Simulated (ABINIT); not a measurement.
The system is WO3.

```
CELL_PARAMETERS angstrom
3.80620 0.00000 0.00000
0.00000 3.80620 0.00000
0.00000 0.00000 3.80620
ATOMIC_POSITIONS crystal
W 0.00000 0.00000 0.00000
O 0.50000 0.00000 0.00000
O 0.00000 0.50000 0.00000
O 0.00000 0.00000 0.50000
```

The cell comes from a database or a generator and needn't be the stable form of this composition.

Base run:

```yaml
Program: ABINIT 10.8.3 (patched build)
Functional: TB-mBJ
Potentials_or_basis: JTH PAW LDA v2.0
Cutoff: 762 eV
k_mesh: 7 × 7 × 7
Occupations: fermi-dirac, width 0.05 eV
Spin: no spin polarisation
```

Its results: band gap on the k mesh 1.74 eV, indirect (least direct gap 2.75 eV).

Q: The run is repeated on the same cell with these changes: functional from TB-mBJ to r2SCAN; potentials or basis from JTH PAW LDA v2.0 to JTH PAW PBE v2.0. What comes out?

A: Band gap on the k mesh 0.98 eV, indirect (least direct gap 2.01 eV).

Caveats: spin-orbit coupling is left out, which moves the levels of the heavy elements; the atomic spheres overlap; the constant c of TB-mBJ comes from the pseudo density here, which moves gaps by up to 0.3 eV between sets of potentials (some runs).

A k mesh can miss the band edges.

Wall time of the runs with 4 atoms in the input: r2SCAN band structure, 4.1 min; TB-mBJ band structure, 16 min. They ran on one thread of Intel Xeon Platinum 8488C (Sapphire Rapids). Launch command: `abinit run.abi > log 2>&1`. This isn't a like-for-like benchmark. The hosts were shared with other jobs, which can slow a run.
